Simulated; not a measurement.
Crystal: Ga2AsP.

```
As Ga P
1.0
     1.96511    1.13456    6.41726
    -1.96511    1.13456    6.41726
     0.00000   -2.26911    6.41726
As Ga P
1 2 1
Direct
  0.87507 0.87507 0.87507
  0.49751 0.49751 0.49751
  0.00244 0.00244 0.00244
  0.37498 0.37498 0.37498
```

The cell comes from a database or a generator and needn't be the stable form of this composition.

Base run:

| Quantity | Value |
| --- | --- |
| Program | unnamed code |
| Functional | LDA |
| Potentials or basis | built-in PAW |
| Cutoff | 420 eV (not typed: the program's choice for these potentials) |
| k mesh | 5 × 5 × 5 |
| Occupations | fermi-dirac, width 0.05 eV |
| Spin | no spin polarisation |

Its results: band gap on the k mesh 0.79 eV, direct; pressure -2.5 GPa; largest force 0.012 eV/Å.

Task: After a change of settings the same cell gave: band gap on the k mesh 0.92 eV, direct; pressure -0.4 GPa; largest force 0.023 eV/Å. Which change was it?
A. functional from LDA to PBE0
B. functional from LDA to PBEsol
C. functional from LDA to HSE06
D. functional from LDA to r2SCAN0; cutoff from 420 eV (not typed: the program's choice for these potentials) to 500 eV (not typed: the program's choice for these potentials)

Result: B.

PBEsol binds less tightly than LDA, so the same cell stands under more pressure.

Caveats: odd divisions of the mesh miss points on the zone boundary, where band edges often lie, so the gap on the mesh can be too wide; the PAW data sets come from PBE, with cores solved anew for the run's functional, which leaves a small shift of forces and pressure; the density of states is complete only up to the lowest level of the last band computed.

Cost: 6 timed runs behind this (inputs of 4 atoms) needed 8.2 s to 2.3 min of wall time each (median 51 s), on 2 threads of Intel Xeon Platinum 8488C (Sapphire Rapids). Launch command: `dft run input.yaml --threads 2 --pin off --max-ram 5632MiB --backend cpu --events-out ev --progress --plain --runs-dir out`. The hosts were shared with other jobs. The program was a development build.
